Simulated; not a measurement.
Which YAML input does this script hand to the engine? (unnamed code's Python interface)

`eps_cucl.py`:
```python
'''Response of CuCl to an electric field.'''

import warnings

import dft as az
import numpy as np

warnings.simplefilter('ignore', az.DeckWarning)

lattice = az.Lattice.of(
    (3.91, 0.0, 0.0),
    (-1.955, 3.386159, 0.0),
    (0.0, 0.0, 6.42),
)
sites = [
    ('Cu', (1 / 3, 2 / 3, 0.0)),
    ('Cu', (2 / 3, 1 / 3, 0.5)),
    ('Cl', (1 / 3, 2 / 3, 0.385)),
    ('Cl', (2 / 3, 1 / 3, 0.885)),
]
xtal = az.Crystal(lattice=lattice)
for symbol, position in sites:
    xtal = xtal.atom(symbol, position)

# an insulator: whole occupations
calculation = (
    xtal.calculation()
    .functional('PBEsol', dispersion='d3bjatm')
    .pseudopotentials('paw')
    .basis(420, density_ratio=4)  # a bare number is in eV
    .accuracy('medium')  # preset for grids and thresholds
    .kpoints(spacing=0.65)  # sampling of the Brillouin zone
    .mixing('anderson', preconditioner='kerker_dos')
    .scf(max_iterations=80)
    .occupations('fixed')
    .dielectric()
)
done = calculation.run(threads=1, backend='cpu')
response = done.dielectric
eps = np.asarray(response.eps_inf)

print('eps_inf')
print(np.round(eps, 3) + 0.0)
for site, z in zip(done.lattice.sites, response.zstar_e):
    print(f'{site.symbol:2s} Z* trace/3 = {np.trace(z) / 3:+.3f} e')
print(f'charge neutrality missed by {response.zstar_sum_residual_pre_e:.4f} e before the sum rule')
```

```console
$ python eps_cucl.py
eps_inf
[[5.81  0.    0.   ]
 [0.    5.81  0.   ]
 [0.    0.    5.376]]
Cu Z* trace/3 = +1.203 e
Cu Z* trace/3 = +1.203 e
Cl Z* trace/3 = -1.203 e
Cl Z* trace/3 = -1.203 e
charge neutrality missed by 0.0011 e before the sum rule
```

`input.yaml`:
```yaml
crystal:
  lattice:
    - [3.91, 0.0, 0.0]
    - [-1.955, 3.386159, 0.0]
    - [0.0, 0.0, 6.42]
  atoms:
    - { symbol: Cu, position: [0.3333333333333333, 0.6666666666666666, 0.0] }
    - { symbol: Cu, position: [0.6666666666666666, 0.3333333333333333, 0.5] }
    - { symbol: Cl, position: [0.3333333333333333, 0.6666666666666666, 0.385] }
    - { symbol: Cl, position: [0.6666666666666666, 0.3333333333333333, 0.885] }
accuracy: medium
basis:
  ecutwfc: 420.0
  ecutrho_ratio: 4
kpoints:
  mp_grid:
    kspacing: 0.65
hamiltonian:
  xc: pbesol
  dispersion: d3bjatm
  pseudopotentials:
    kind: paw
scf:
  max_iter: 80
  mixing:
    algorithm: anderson
    preconditioner: kerker_dos
  occupations:
    method: fixed
dielectric: {}
```

Caveats:
- These settings explore the input space; cutoff and mesh may be short of convergence.
- No spin polarisation was allowed.
- With fixed filling the reported Fermi level is the top filled level among the k-points of the SCF.
- The k-point mesh is coarse, and energy and stress weren't tested for convergence.
- Averages over directions belong to no single polarisation, least of all in layered crystals.
- Pressure is positive in compression.
- Without a Hubbard U or exact exchange, semilocal functionals often make such 3d compounds metallic or too weakly gapped.
- The structure is a deposited one; some such entries were measured under pressure or heat, so a shift against it needn't be the functional's error alone.
- This is the electronic (clamped-ion) response; a semilocal gap that is too small tends to raise it. The typed mesh is that of the SCF; the response is solved on denser meshes that the run picks.
- Timing: 100 s on 1 thread of Arm Neoverse V2, with other jobs on the host, peak memory 0.93 GiB.
